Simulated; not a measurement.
Se: the effect of functional

Se:

```xyz
3
Lattice="4.3369 0.0000 0.0000 -2.1684 3.7559 0.0000 0.0000 0.0000 4.9204" Properties=species:S:1:pos:R:3 pbc="T T T"
Se    1.6797    2.9093    0.0000
Se   -0.4888    0.8466    3.2802
Se    0.9775    0.0000    1.6401
```

The cell isn't the ideal one: volume scaled by 0.98.

Alike in all runs:

```yaml
Program: an electronic-structure code
Task: single point
Potentials_or_basis: all-electron LAPW, scalar-relativistic
Basis_error_allowed: 0.002 eV/atom
k_mesh: 7 × 7 × 6
Occupations: fermi-dirac, width 0.05 eV
Spin: no spin polarisation
```

Problem. One run gave: gap on the mesh 1.45 eV; pressure 2.7 GPa; largest force 0.27 eV/Å. Which functional did it use?
A. r2SCAN
B. PBEsol
C. LDA

Solution. A.

```csv
functional,cutoff,gap on the mesh (eV),pressure (GPa),largest force (eV/Å)
LDA,305 eV (chosen from the basis error),1.08,-0.1,0.42
PBEsol,304 eV (chosen from the basis error),1.13,1.4,0.50
r2SCAN,304 eV (chosen from the basis error),1.45,2.7,0.27
```

Caveats: an odd mesh through Γ misses points on the zone boundary, where band edges often lie.

Wall-clock times with 3 atoms in the input: LDA single point, 26 s; r2SCAN single point, 31 s; PBEsol single point, 31 s. They ran on 2 threads of Arm Neoverse V2. Each time covers all that its run computed. The hosts were shared, so the times are rough. The program was a development build.
